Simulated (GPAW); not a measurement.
Runs of GPAW 26.7.0 on Cu. The structure is cubic, space group Fm-3m (No. 225). The conventional cell has a = 3.615 Å, b = 3.615 Å, c = 3.615 Å, α = 90.00°, β = 90.00°, γ = 90.00°. Cu (site symmetry m-3m) has 12 Cu at 2.56 Å as nearest neighbours. 

```tsv
task	level	potentials or basis	cell	smearing	band path	band points	eigensolver	optimizer	fmax	gap on the mesh (eV)	pressure (GPa)
band structure	LDA	the program's PAW data sets (release 1.2.1) made for this functional, pw	as given	fermi-dirac 0.05 eV	GXWKGLUWLK,UX	100	-	-	-	-	-11.5
band structure	revPBE	the program's PAW data sets (release 1.2.1) made for this functional, pw	as given	fermi-dirac 0.05 eV	GXWKGLUWLK,UX	100	-	-	-	-	6.9
single point	PBE	GPAW PAW data sets (gpaw-data 1.2.1), pw	as given	gaussian 0.013 eV	-	-	-	-	-	none	(a)
relaxation of cell and atoms	BLYP+D4	PAW data sets generated in the run's folder for this functional, pw	relaxed	fermi-dirac 0.05 eV	-	-	davidson	BFGS	0.05 eV/Å	none	0.1
```

Alike in all rows: no spin polarisation; k mesh 13 × 13 × 13; cutoff (eV) 600.

Estimate the missing entries.

(a) 3.1.

Caveats: with this Cu data set, volumes or pressures lay over 1.5 % or 2 GPa off other programs in two to four cells of ten; the real-space grid changes only in steps as the cell moves (some runs); pairwise dispersion overbinds metals, which lowers pressure and volume (some runs).

A gap of «none» marks a metal or a gap under the smearing width.

Wall-clock times: PBE single point, 11 s; revPBE band structure, 17 s; LDA band structure, 17 s; BLYP+D4 cell relaxation, 34 s. They ran on one thread of Arm Neoverse V1. The times give a sense of scale, and aren't a controlled comparison. The hosts were shared with other jobs.
